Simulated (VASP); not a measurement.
Ga11FeAs12 (a cell with a defect):

```
Fe Ga As
1.0
     0.00000    8.48055    8.48055
     5.65370    0.00000    5.65370
     5.65370    5.65370    0.00000
Fe Ga As
1 11 12
Direct
  0.99892 0.00042 0.99981
  0.00083 0.00190 0.49816
  0.00097 0.49936 0.99871
  0.00037 0.49986 0.49737
  0.33271 0.00050 0.99998
  0.33279 0.00239 0.49732
  0.33287 0.50162 0.99851
  0.33216 0.50108 0.50052
  0.66799 0.99939 0.99913
  0.66587 0.00117 0.50045
  0.66622 0.50012 0.99852
  0.66631 0.50135 0.49827
  0.08270 0.12449 0.12342
  0.08284 0.12492 0.62722
  0.08292 0.62822 0.12212
  0.08249 0.62644 0.62359
  0.41742 0.12623 0.12250
  0.41572 0.12593 0.62481
  0.41599 0.62555 0.12508
  0.41630 0.62719 0.62339
  0.75152 0.12458 0.12466
  0.75060 0.12602 0.62404
  0.75082 0.62435 0.12315
  0.75018 0.62586 0.62324
```

Program: VASP 6.6.1. Alike in all runs: task single point; potentials or basis VASP PAW PBE potentials, release 64 (Fe, Ga_d, As); spin collinear, ferromagnetic start; cell as given; k mesh 2 × 2 × 2; cutoff (eV) 350; smearing gaussian 0.03 eV; the mesh is coarse, so values aren't converged. Hardware: 4 MPI ranks on Intel(R) Xeon(R) 6975P-C (Granite Rapids), on a shared host.

Order these runs on this cell by their wall time, lowest first.
A. level HSE06; fixed moment (μB) 5; grid for exact exchange (PRECFOCK) Fast; screening parameter 0.2 1/A
B. level PBEsol+U; U Fe d U = 4 eV
C. level PBEsol+U; U Fe d U = 6 eV; fixed moment (μB) 5

B (320 s), C (740 s), A (1600 s).

Caveats: all runs use coarse meshes; only a ferromagnetic start was run, and an antiferromagnetic order may lie lower in energy; the total moment is fixed, so each spin has its own Fermi level (some runs); the U is typed as a test and isn't derived for this compound (some runs).
